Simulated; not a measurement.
# Hg3Pd: the change of energy above lowest point with volume scale

All results are calculated. Free energy against uniform scaling of the volume at fixed shape and fractions; periodic cell, basis, potentials, k mesh and filling as listed.

The cell before it is scaled or strained (space group Pm-3m, No. 221):
```
cell vectors (Å)
   4.3650     0.0000     0.0000
   0.0000     4.3650     0.0000
   0.0000     0.0000     4.3650
atoms (fractions of the cell vectors)
Hg  0.50000  0.00000  0.50000
Hg  0.00000  0.50000  0.50000
Hg  0.50000  0.50000  0.00000
Pd  0.00000  0.00000  0.00000
```

Settings of every row: functional PBE; dispersion none; potentials PAW; wave cutoff 517.02 eV; density cutoff 2068.1 eV; k mesh 5x5x5; k shift 0x0x0; occupations fermi dirac; smearing width 0.05 eV; spin none.

Limits: coarse k mesh, up to 40 meV an atom off; no spin-orbit coupling, which can matter with elements this heavy; the cell comes from a prototype or a list of computed structures and needn't be the stable phase.

| row | volume scale | V (Å³/atom) | energy above lowest point (meV/atom) |
| --- | --- | --- | --- |
| 1 | 0.92 | 19.128 | 24.7 |
| 2 | 0.9467 | 19.684 | ? |
| 3 | 0.9733 | 20.237 | 1.2 |
| 4 | 1 | 20.792 | 0 |
| 5 | 1.0267 | 21.347 | 4.1 |
| 6 | 1.0533 | 21.9 | 12.6 |
| 7 | 1.08 | 22.455 | 24.7 |

Question: what energy above lowest point should row 2 give?

Worked fit of energy above lowest point. Take u = (V_r/V)^(2/3) − 1 with V_r = 21.07 Å³ an atom, which is twice the finite (Eulerian) strain; such expansions in the strain, on which the Birch-Murnaghan equation of state is built, carry the rest volume and the bulk modulus. The shown rows have u = 0.06659, 0.02726, 0.00889, -0.00867, -0.02543, -0.04155. Least squares give energy above lowest point = 1.44 − 238 × u + 8156 × u² + 9971 × u³ meV/atom; a parabola predicts inner rows, each left out in turn, worse (root mean square 0.48 against 0.036 meV/atom). All shown rows lie on it to the printed digit. Its lowest point lies at u = 0.0142, or V = 20.63 Å³ an atom, and the curvature there gives the bulk modulus at fixed shape and fractions, B = (4/9)(1 + u)² E″(u)/V = 60.9 GPa. The withheld row has u = 0.04641, so the fit gives 1.44 − 238 × (0.04641) + 8156 × (0.04641)² + 9971 × (0.04641)³ = 9.0 meV/atom.

The calculation gave 8.8 meV/atom. The fit lies 0.2 meV/atom (2.3 % of the value, 0.81 % of the column's range) above it; its largest miss of a shown row is 0.0 meV/atom.

Time and hardware: 7 timed runs behind this (inputs of 4 atoms) took 2.2 to 3 s of wall time each (median 2.6 s), on one thread (processor not recorded). The program was a development build.
